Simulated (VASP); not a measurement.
# PtSe2 in VASP: settings compared, part 3 of 3

VASP 6.6.1.

### 5 Band structure, LDA

INCAR reads:

```
  PREC = Accurate
  ENCUT = 520
  EDIFF = 1E-7
  ISMEAR = 0
  SIGMA = 0.03
  LREAL = F
  LASPH = T
  NELM = 80
  ALGO = Normal
  ISIF = 2
  LWAVE = F
  LCHARG = F
  LMAXMIX = 4
  LDIPOL = T
  IDIPOL = 3
  DIPOL = 0.5 0.5 0.500
  GGA = CA
  NBANDS = 56
  LVHAR = T
  LVACPOTAV = T
  KPAR = 4
```

KPOINTS reads:

```
regular mesh
0
Gamma
  9 9 1
```

POSCAR reads:

```
PtSe2                                   
1.0
    3.7508620489     -0.0000000000      0.0000000000
   -1.8754310245      3.2483418167      0.0000000000
    0.0000000000      0.0000000000     35.7170000000
  Se              Pt            
     8     4
Direct
     0.6666666699999979    0.3333333300000021    0.2580359747833714
     0.3333333300000021    0.6666666699999979    0.3306530985254617
     0.6666666699999979    0.3333333300000021    0.3956671747196684
     0.3333333300000021    0.6666666699999979    0.4680769232561581
     0.6666666699999979    0.3333333300000021    0.5319230767438421
     0.3333333300000021    0.6666666699999979    0.6043328252803316
     0.6666666699999979    0.3333333300000021    0.6693469014745386
     0.3333333300000021    0.6666666699999979    0.7419640252166287
     0.0000000000000000    0.0000000000000000    0.2948036457815689
     0.0000000000000000    0.0000000000000000    0.4318861377841324
     0.0000000000000000    1.0000000000000000    0.5681138622158672
     0.0000000000000000    0.0000000000000000    0.7051963542184309
```

KPOINTS_OPT reads:

```
explicit points
67
Reciprocal
 0.0000000000  0.0000000000  0.0000000000 1
 0.0357142900  0.0000000000  0.0000000000 1
 0.0714285700  0.0000000000  0.0000000000 1
 0.1071428600  0.0000000000  0.0000000000 1
 0.1428571400  0.0000000000  0.0000000000 1
 0.1785714300  0.0000000000  0.0000000000 1
 0.2142857100  0.0000000000  0.0000000000 1
 0.2500000000  0.0000000000  0.0000000000 1
 0.2857142900  0.0000000000  0.0000000000 1
 0.3214285700  0.0000000000  0.0000000000 1
 0.3571428600  0.0000000000  0.0000000000 1
 0.3928571400  0.0000000000  0.0000000000 1
 0.4285714300  0.0000000000  0.0000000000 1
 0.4642857100  0.0000000000  0.0000000000 1
 0.5000000000  0.0000000000  0.0000000000 1
 0.4791666700  0.0416666700  0.0000000000 1
 0.4583333300  0.0833333300  0.0000000000 1
 0.4375000000  0.1250000000  0.0000000000 1
 0.4166666700  0.1666666700  0.0000000000 1
 0.3958333300  0.2083333300  0.0000000000 1
 0.3750000000  0.2500000000  0.0000000000 1
 0.3541666700  0.2916666700  0.0000000000 1
 0.3333333300  0.3333333300  0.0000000000 1
 0.3137254900  0.3137254900  0.0000000000 1
 0.2941176500  0.2941176500  0.0000000000 1
 0.2745098000  0.2745098000  0.0000000000 1
 0.2549019600  0.2549019600  0.0000000000 1
 0.2352941200  0.2352941200  0.0000000000 1
 0.2156862700  0.2156862700  0.0000000000 1
 0.1960784300  0.1960784300  0.0000000000 1
 0.1764705900  0.1764705900  0.0000000000 1
 0.1568627500  0.1568627500  0.0000000000 1
 0.1372549000  0.1372549000  0.0000000000 1
 0.1176470600  0.1176470600  0.0000000000 1
 0.0980392200  0.0980392200  0.0000000000 1
 0.0784313700  0.0784313700  0.0000000000 1
 0.0588235300  0.0588235300  0.0000000000 1
 0.0392156900  0.0392156900  0.0000000000 1
 0.0196078400  0.0196078400  0.0000000000 1
 0.0000000000  0.0000000000  0.0000000000 1
 0.0000000000  0.0000000000  0.0000000000 1
 0.0071123200 -0.0035561600  0.0000000000 1
-0.0071123200  0.0035561600  0.0000000000 1
 0.0207442600 -0.0103721300  0.0000000000 1
-0.0207442600  0.0103721300  0.0000000000 1
 0.0000000000  0.0061594500  0.0000000000 1
-0.0000000000 -0.0061594500  0.0000000000 1
 0.0000000000  0.0179650500  0.0000000000 1
-0.0000000000 -0.0179650500  0.0000000000 1
 0.5000000000  0.0000000000  0.0000000000 1
 0.5071123200 -0.0035561600  0.0000000000 1
 0.4928876800  0.0035561600  0.0000000000 1
 0.5207442600 -0.0103721300  0.0000000000 1
 0.4792557400  0.0103721300  0.0000000000 1
 0.5000000000  0.0061594500  0.0000000000 1
 0.5000000000 -0.0061594500  0.0000000000 1
 0.5000000000  0.0179650500  0.0000000000 1
 0.5000000000 -0.0179650500  0.0000000000 1
 0.3333333300  0.3333333300  0.0000000000 1
 0.3404456500  0.3297771700  0.0000000000 1
 0.3262210100  0.3368894900  0.0000000000 1
 0.3540775900  0.3229612000  0.0000000000 1
 0.3125890700  0.3437054600  0.0000000000 1
 0.3333333300  0.3394927800  0.0000000000 1
 0.3333333300  0.3271738800  0.0000000000 1
 0.3333333300  0.3512983800  0.0000000000 1
 0.3333333300  0.3153682800  0.0000000000 1
```

Potentials or basis: VASP PAW LDA potentials, release 64 (Se, Pt).

Started as:

```bash
$ cat potpaw_LDA.64/Se/POTCAR potpaw_LDA.64/Pt/POTCAR > POTCAR
$ mpirun -np 4 vasp_std > vasp.out
```

OUTCAR:

```text
PREC = Accurate
   ENCUT = 520
   EDIFF = 1E-7
   ISMEAR = 0
   LREAL = F
   LASPH = T
   NELM = 80
   ISIF = 2
   GGA = CA

 ion  position               nearest neighbor table
   1  0.667  0.333  0.258-   9 2.53   9 2.53   9 2.53
   2  0.333  0.667  0.331-   9 2.52   9 2.52   9 2.52
   3  0.667  0.333  0.396-  10 2.52  10 2.52  10 2.52
   4  0.333  0.667  0.468-  10 2.52  10 2.52  10 2.52
   5  0.667  0.333  0.532-  11 2.52  11 2.52  11 2.52
   6  0.333  0.667  0.604-  11 2.52  11 2.52  11 2.52
   7  0.667  0.333  0.669-  12 2.52  12 2.52  12 2.52
   8  0.333  0.667  0.742-  12 2.53  12 2.53  12 2.53
   9  0.000  0.000  0.295-   2 2.52   2 2.52   2 2.52   1 2.53   1 2.53   1 2.53
  10  0.000  0.000  0.432-   4 2.52   4 2.52   4 2.52   3 2.52   3 2.52   3 2.52
  11  0.000  0.000  0.568-   5 2.52   5 2.52   5 2.52   6 2.52   6 2.52   6 2.52
  12  0.000  0.000  0.705-   7 2.52   7 2.52   7 2.52   8 2.53   8 2.53   8 2.53

  LATTYP: Found a hexagonal cell.
 ALAT       =     3.7508620489
 C/A-ratio  =     9.5223443396

  Lattice vectors:

[... 904 lines left out ...]
     56       7.5977      0.00000

------------------------ aborting loop because EDIFF is reached ----------------------------------------

  FORCE on cell =-STRESS in cart. coord.  units (eV):
  Direction    XX          YY          ZZ          XY          YZ          ZX
  --------------------------------------------------------------------------------------
  -------------------------------------------------------------------------------------
  Total       -6.0167981     -6.0167981     -5.4056839      0.0000000      0.0000000      0.0000000
  in kB      -22.1517597    -22.1517597    -19.9018495      0.0000000      0.0000000      0.0000000
  external PRESSURE =     -21.4017896 kB  Pullay stress =       0.0000000 kB

 VOLUME and BASIS-vectors are now :
 -----------------------------------------------------------------------------
  energy-cutoff  :      520.00
  volume of cell :      435.18
      direct lattice vectors                 reciprocal lattice vectors
     3.750862049  0.000000000  0.000000000     0.266605380  0.153924688  0.000000000
    -1.875431025  3.248341817  0.000000000     0.000000000  0.307849376  0.000000000
     0.000000000  0.000000000 35.717000000     0.000000000  0.000000000  0.027997872

 POSITION                                       TOTAL-FORCE (eV/Angst)
 -----------------------------------------------------------------------------------
      1.87543      1.08278      9.21627         0.000000      0.000000      0.527458
     -0.00000      2.16556     11.80994        -0.000000      0.000000     -0.373521
      1.87543      1.08278     14.13204         0.000000     -0.000000      0.311838
     -0.00000      2.16556     16.71830         0.000000      0.000000     -0.298232
      1.87543      1.08278     18.99870        -0.000000     -0.000000      0.298232
     -0.00000      2.16556     21.58496        -0.000000      0.000000     -0.311838
      1.87543      1.08278     23.90706         0.000000      0.000000      0.373521
     -0.00000      2.16556     26.50073        -0.000000     -0.000000     -0.527458
      0.00000      0.00000     10.52950         0.000000      0.000000     -0.056595
      0.00000      0.00000     15.42568         0.000000     -0.000000     -0.012133
      0.00000      0.00000     20.29132         0.000000      0.000000      0.012133
      0.00000      0.00000     25.18750         0.000000      0.000000      0.056595
 -----------------------------------------------------------------------------------
    total drift:                               -0.000000      0.000000      0.000000

  FREE ENERGIE OF THE ION-ELECTRON SYSTEM (eV)
  ---------------------------------------------------
  free  energy   TOTEN  =       -67.9582669759 eV

  energy  without entropy=      -67.9546905365  energy(sigma->0) =      -67.95647876

 vacuum level on the upper side and lower side of the slab         6.403         6.403
```

stdout:

```text
POSCAR found type information on POSCAR SePt
 POSCAR found :  2 types and      12 ions
 scaLAPACK will be used
 LDA part: xc-table for (Slater(with rela. corr.)+CA(PZ))
 , standard interpolation
 POSCAR, INCAR and KPOINTS ok, starting setup
 FFT: planning ... GRIDC
 FFT: planning ... GRID_SOFT
 FFT: planning ... GRID
 WAVECAR not read
 entering main loop
 -----------------------------------------------------------------------------
|                                                                             |
|           W    W    AA    RRRRR   N    N  II  N    N   GGGG   !!!           |
|           W    W   A  A   R    R  NN   N  II  NN   N  G    G  !!!           |
|           W    W  A    A  R    R  N N  N  II  N N  N  G       !!!           |
|           W WW W  AAAAAA  RRRRR   N  N N  II  N  N N  G  GGG   !            |
|           WW  WW  A    A  R   R   N   NN  II  N   NN  G    G                |
|           W    W  A    A  R    R  N    N  II  N    N   GGGG   !!!           |
|                                                                             |
|     Did not find any points to average over, which means that no vacuum     |
|     field-free region was found. Please increase the size of  your cell     |
|     in the dimension of the dipole correction to obtain accurate            |
|     workfunction values.                                                    |
|                                                                             |
 -----------------------------------------------------------------------------

 Start KPOINTS_OPT (optional k-point list driver)
k-point batch [1-12\67]
k-point batch [13-24\67]
k-point batch [25-36\67]
k-point batch [37-48\67]
k-point batch [49-60\67]
k-point batch [61-67\67]
```

Run time: 4.3 min. Hardware: 4 MPI ranks of Intel Xeon 6975P-C (Granite Rapids), shared host; peak memory 0.62 GiB.

Results:

```yaml
Free_energy: -67.9583 eV
Largest_force: 0.527 eV/Å
Band_gap_along_the_path: none (metal or under the smearing width)
Work_function_of_the_upper_face: 4.96 eV
Work_function_of_the_lower_face: 4.96 eV
```

Forces on the atoms (eV/Å):
```
Se   0.000  0.000  0.527
Se   0.000  0.000 -0.374
Se   0.000  0.000  0.312
Se   0.000  0.000 -0.298
Se   0.000  0.000  0.298
Se   0.000  0.000 -0.312
Se   0.000  0.000  0.374
Se   0.000  0.000 -0.527
Pt   0.000  0.000 -0.057
Pt   0.000  0.000 -0.012
Pt   0.000  0.000  0.012
Pt   0.000  0.000  0.057
```

Levels at points of the mesh, in eV from the Fermi level:
| k point | band 41 | band 42 | band 43 | band 44 | band 45 | band 46 | band 47 | band 48 |
| --- | --- | --- | --- | --- | --- | --- | --- | --- |
| (0.00, 0.00, 0.00) | -1.06 | -1.06 | -0.55 | 0.25 | 1.18 | 1.18 | 1.56 | 1.56 |

Caveat: spin-orbit coupling is left out, which moves the levels of the heavy elements.

### 6 Summary

```csv
task,level,potentials or basis,spin,cutoff (eV),by perturbation theory,dipole correction,largest force (eV/Å),work function (eV)
phonons,PBE+D3(BJ),"VASP PAW PBE potentials, release 64 (Se, Pt)",off,600,no,-,-,-
band structure,PBE+D3(BJ),"VASP PAW PBE potentials, release 64 (Se, Pt)",off,520,-,yes,-,4.67
band structure,PBE+D3(BJ),"VASP PAW PBE potentials, release 64 (Se, Pt)","SOC, no magnetisation",520,-,yes,0.04,4.65
band structure,LDA,"VASP PAW LDA potentials, release 64 (Se, Pt)",off,520,-,yes,0.53,4.96
```

Alike in all rows: cell as given; k mesh 9 × 9 × 1; smearing gaussian 0.03 eV.

Caveats: spin-orbit coupling is left out, which moves the levels of the heavy elements (some runs).

Absolute energies hang on the potentials; compare differences alone.
